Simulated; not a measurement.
The system is IrO2.

```
Ir O
1.0
     4.90337    0.00000    0.00000
     0.00000    4.90337    0.00000
     0.00000    0.00000    4.90337
Ir O
4 8
Direct
  0.00000 0.00000 0.00000
  0.00000 0.50000 0.50000
  0.50000 0.00000 0.50000
  0.50000 0.50000 0.00000
  0.34987 0.34987 0.34987
  0.65013 0.84987 0.15013
  0.15013 0.65013 0.84987
  0.84987 0.15013 0.65013
  0.65013 0.65013 0.65013
  0.34987 0.15013 0.84987
  0.84987 0.34987 0.15013
  0.15013 0.84987 0.34987
```

Measurements of this composition are mostly on another form, of space group No. 136.

Base run:

```yaml
Program: an electronic-structure code
Functional: PBEsol
Potentials_or_basis: built-in PAW
Cutoff: "420 eV (not typed: the program's choice for these potentials)"
k_mesh: 5 × 5 × 5
Occupations: fermi-dirac, width 0.05 eV
Spin: no spin polarisation
Hubbard_terms: Ir d U = 8 eV
```

Its results: band gap on the k mesh none (metal or under the smearing width); pressure -0.4 GPa; largest force 0.328 eV/Å.

**Question.** After a change of settings the same cell gave: band gap on the k mesh none (metal or under the smearing width); pressure 2.9 GPa; largest force 0.030 eV/Å. Which change was it?
A. hubbard terms from Ir d U = 8 eV to Ir d U = 4 eV
B. functional from PBEsol to PBE; hubbard terms from Ir d U = 8 eV to none; hubbard projectors from ortho-atomic (the default) to none
C. hubbard terms from Ir d U = 8 eV to none; hubbard projectors from ortho-atomic (the default) to none

**Answer.** B.

Caveats: U without spin polarisation on a metal has little footing (some runs); the PAW data sets come from PBE, with cores solved anew for the run's functional, which leaves a small shift of forces and pressure (some runs); spin-orbit coupling is left out, which moves the levels of the heavy elements (some runs).

Wall time of the runs with 12 atoms in the input: PBEsol single point, 1.9 s; PBEsol+U single point (6 runs), 2.9 to 3.5 s each; PBE band structure, 13 s. They ran on 4 threads of Arm Neoverse V1. Launch command: `dft run input.yaml --threads 4 --pin off --max-ram 11264MiB --backend cpu --events-out ev --progress --plain --runs-dir out`. This isn't a like-for-like benchmark. The hosts were shared, and the program was a development build.
